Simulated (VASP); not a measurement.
A calculation with VASP 6.6.1 of InRh (ASE script, Cartesian positions):

run.py

```python
from ase.calculators.vasp import Vasp
from ase.dft.bandgap import bandgap
from ase.io import read

atoms = read('InRh.xyz')
calc = Vasp(
    directory='calc',
    xc='lda',
    pp='LDA',
    setups='recommended',
    pp_version='54',
    prec='Accurate',
    encut=520,
    ediff=1e-06,
    ismear=0,
    sigma=0.1,
    lreal=False,
    lasph=True,
    nelm=100,
    algo='Fast',
    isif=2,
    lwave=False,
    lcharg=False,
    kpts=[8, 8, 8],
    gamma=True,
    nbands=21,
)
atoms.calc = calc

print('energy (eV):', atoms.get_potential_energy())
print('free energy (eV):', atoms.get_potential_energy(force_consistent=True))
print('forces (eV/A):')
print(atoms.get_forces())
print('stress (eV/A^3, Voigt):', atoms.get_stress())
print('Fermi level (eV):', calc.get_fermi_level())
gap, top, bottom = bandgap(calc)
print('band gap (eV):', gap, 'from (spin, k, band)', top, 'to', bottom)
```

The input InRh.xyz:

```xyz
2
Lattice="3.1960000000 0.0000000000 0.0000000000 0.0000000000 3.1960000000 0.0000000000 0.0000000000 0.0000000000 3.1960000000" Properties=species:S:1:pos:R:3 pbc="T T T"
In     1.5980000000      1.5980000000      1.5980000000
Rh     0.0000000000      0.0000000000      0.0000000000
```

Potentials or basis: VASP PAW LDA potentials, release 54 (In_d, Rh_pv).

The run is started by

```bash
$ python run.py
```

Write the same calculation in another form: native input, structure from a POSCAR.

As run:

INCAR

```
ALGO     = Normal         # electronic algorithm
EDIFF    = 1E-6           # SCF threshold, eV
ENCUT    = 520            # plane-wave cutoff, eV
GGA      = CA             # functional
ISIF     = 2              # what is computed and relaxed
ISMEAR   = 0              # smearing method
LASPH    = True           # aspherical terms in the spheres
LCHARG   = True           # write CHGCAR
LELF     = True           # ELF
LREAL    = False          # projectors in reciprocal space
LVHAR    = True         
LWAVE    = False          # write WAVECAR
NBANDS   = 21             # bands
NELM     = 80             # most SCF steps
PREC     = Accurate       # precision mode
SIGMA    = 0.1            # smearing width, eV
```

Contents of KPOINTS:

```
k-points
0
Gamma
  8 8 8
```

POSCAR

```
InRh
1.0
    3.1960000000      0.0000000000      0.0000000000
    0.0000000000      3.1960000000      0.0000000000
    0.0000000000      0.0000000000      3.1960000000
In Rh
1 1
Cartesian
    1.5980000000      1.5980000000      1.5980000000
    0.0000000000      0.0000000000      0.0000000000
```

Potentials or basis: VASP PAW LDA potentials, release 54 (In_d, Rh_pv).

Launch:

```sh
$ cat potpaw_LDA.54/In_d/POTCAR potpaw_LDA.54/Rh_pv/POTCAR > POTCAR
$ mpirun -np 1 vasp_std > vasp.out
```

Both were run:

|  | ASE script, Cartesian positions | native input, structure from a POSCAR |
| --- | --- | --- |
| Pressure | -5.2 GPa | -5.3 GPa |
| Band gap on the k mesh | none (metal or under the smearing width) | none (metal or under the smearing width) |

Keys that steer only the numerical path or the files written may differ.

Of two timed runs behind this (LDA single point; inputs of 2 atoms), the shorter took 8 s of wall time and the longer 12 s, on one MPI rank of Intel Xeon 6975P-C (Granite Rapids). The hosts were shared with other jobs.
